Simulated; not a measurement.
Rough cost of magnetic runs on FeNi (P4/mmm), 2 threads of Arm Neoverse N1, on a shared host.

```xyz
4
Lattice="0.0000 0.0000 3.5820 2.5330 0.0000 0.0000 0.0000 5.0660 0.0000" Properties=species:S:1:pos:R:3 pbc="T T T"
Fe    0.0000    0.0000    0.0000
Fe    0.0000    2.5330    0.0000
Ni    1.2665    1.2665    1.7910
Ni    1.2665    3.7995    1.7910
```

| run | functional, mesh | k points solved | bands | iterations | wall time (s) | peak memory (GiB) |
| --- | --- | --- | --- | --- | --- | --- |
| PAW: start Fe1↑ Fe2↑ Ni3↑ Ni4↓ | LDA, 10×14×7 | 192 | 47 | 24 | 88 | 0.76 |
| LAPW: start Fe1↑ Fe2↓ Ni3↑ Ni4↓ | LDA, 10×14×7 | 192 | 47 | 18 | 480 | 2.1 |
| PAW: start Fe1↑ Fe2↓ Ni3↑ Ni4↓ | LDA, 10×14×7 | 192 | 47 | 20 | 74 | 0.7 |
| PAW: no spin polarisation | LDA, 10×14×7 | 192 | 41 | 8 | 14 | 0.53 |
| LAPW: start Fe1↑ Fe2↑ Ni3↑ Ni4↓ | LDA, 10×14×7 | 192 | 47 | 23 | 560 | 2.5 |
| PAW: start Fe1↑ Fe2↑ Ni3↓ Ni4↓ | LDA, 10×14×7 | 192 | 47 | 19 | 72 | 0.75 |
| PAW: parallel moments | LDA, 10×14×7 | 192 | 47 | 17 | 80 | 0.75 |
| PAW: start Fe1↑ Fe2↓ Ni3↑ Ni4↑ | LDA, 10×14×7 | 192 | 47 | 23 | 78 | 0.77 |
| LAPW: parallel moments | LDA, 10×14×7 | 192 | 47 | 16 | 430 | 2.4 |

(1) Roughly how much dearer is an iteration by LAPW than by PAW among the runs with the first row's mesh and spin treatment (collinear)?

## Answers

(1) About 7 times (medians of wall time over iterations; times from a shared host are rough).
